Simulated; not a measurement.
NaBi: convergence with n extra bands

Input of the first run (n extra bands 1); the others differ in this setting and in those tied to it:

The input input.yaml:

```yaml
crystal:
  lattice:
    - [3.40520362, 0.0, 0.0]
    - [0.0, 3.40520362, 0.0]
    - [0.0, 0.0, 4.86713862]
  atoms:
    - { symbol: Bi, position: [0.0, 0.0, 0.0] }
    - { symbol: Na, position: [0.5, 0.5, 0.5] }
hamiltonian:
  xc: r2scan
  pseudopotentials: { kind: paw, source: jth }
kpoints:
  mp_grid: { grid: [7, 7, 5] }
scf:
  occupations: { method: cold, width: 0.05 }
  n_extra_bands: 1
output:
  forces: true
  stress: true
  eigenvalues: true
```

Potentials or basis: JTH PAW.

Run with:

```sh
$ dft run input.yaml --threads 2 --pin off --max-ram 5632MiB --backend cpu --events-out ev --progress --plain --runs-dir out
```

The cell is a database's computed one.

Hardware: 2 threads of Intel(R) Xeon(R) Processor @ 2.50GHz (Skylake/Cascade Lake), on a shared host.

```tsv
n extra bands	energy less the tightest run, at zero smearing (meV/atom)	SCF cycles	CPU time (s)	peak memory (GiB)
1	0.00	7	49	1.2
2	0.00	7	45	1.2
4	0.00	7	44	1.2
8	0.00	7	53	1.3
16	0.00	7	61	1.3
32	0.00	7	77	1.4
```

Against the tightest run, the energy stays within 1 meV/atom from 1 on. The tightest run that finished is the yardstick and may itself not be fully converged.

Caveat, for the tightest run too: spin-orbit coupling is left out, which moves the levels of the heavy elements.
